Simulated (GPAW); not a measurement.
Runs of GPAW 26.7.0 on Ge. Symmetry: Fd-3m, No. 227, cubic system. The conventional cell has a = 5.658 Å, b = 5.658 Å, c = 5.658 Å, α = 90.00°, β = 90.00°, γ = 90.00°. Ge (site symmetry -43m) is surrounded by 4 Ge at 2.45 Å. 

| task | level | potentials or basis | spin | cell | k mesh | smearing | optimizer | fmax | max steps | convergence | band path | gap on the mesh (eV) | pressure (GPa) | relaxed volume (Å³/atom) |
| --- | --- | --- | --- | --- | --- | --- | --- | --- | --- | --- | --- | --- | --- | --- |
| relaxation of cell and atoms | LDA | the program's PAW data sets (release 1.2.1) made for this functional, pw | off | relaxed | 8 × 8 × 8 | fermi-dirac 0.05 eV | FIRE | 0.01 eV/Å | 100 | density=1e-05 forces=0.0001 | - | none | 0.0 | 22.30 |
| band structure | r2SCAN | GPAW PAW data sets (gpaw-data 1.2.1), pw | SOC, no magnetisation | as given | 6 × 6 × 6 | fermi-dirac 0.05 eV | - | - | - | - | GXWKGLUWLK,UX | (a) | 0.7 | - |
| single point | PBE | GPAW PAW data sets (gpaw-data 1.2.1), pw | off | as given | 8 × 8 × 8 | gaussian 0.018 eV | - | - | - | - | - | 0.09 | (b) | - |
| band structure | BLYP | PAW data sets generated in the run's folder for this functional, pw | off | as given | 8 × 8 × 8 | fermi-dirac 0.05 eV | - | - | - | - | GXWKGLUWLK,UX | - | 7.6 | - |
| relaxation of cell and atoms | PBEsol+D3(BJ) | PAW data sets generated in the run's folder for this functional, pw | off | relaxed | 8 × 8 × 8 | fermi-dirac 0.05 eV | LBFGS | 0.05 eV/Å | 100 | density=1e-05 forces=0.0001 | - | 0.17 | 0.0 | 22.34 |

Alike in all rows: cutoff (eV) 600.

Task: Estimate the missing entries.

Result: (a) 0.36; (b) 3.8.

Caveats: the real-space grid changes only in steps as the cell moves (some runs); this crystal is a semiconductor, whose small gap the functional closes, so the metal is an error of the method (some runs); spin-orbit coupling was added after a scalar SCF, so levels and gaps hold it while energy, forces, pressure and moments don't (some runs); this program's spin-orbit splittings come out too wide for heavy elements (some runs); the PAW data sets were made with another functional, which shifts forces and pressure a little (some runs).

A k mesh can miss the band edges, and rows without SOC leave out spin-orbit coupling on Ge.

A gap of «none» marks a metal or a gap under the smearing width.

Wall-clock times with 2 atoms in the input: PBE single point, 9.8 s; BLYP band structure, 25 s; PBEsol+D3(BJ) cell relaxation, 29 s; LDA cell relaxation, 72 s; r2SCAN band structure, 85 s. They ran on one thread of Arm Neoverse V1. The times give a sense of scale, and aren't a controlled comparison. The hosts were shared with other jobs, which can slow a run.
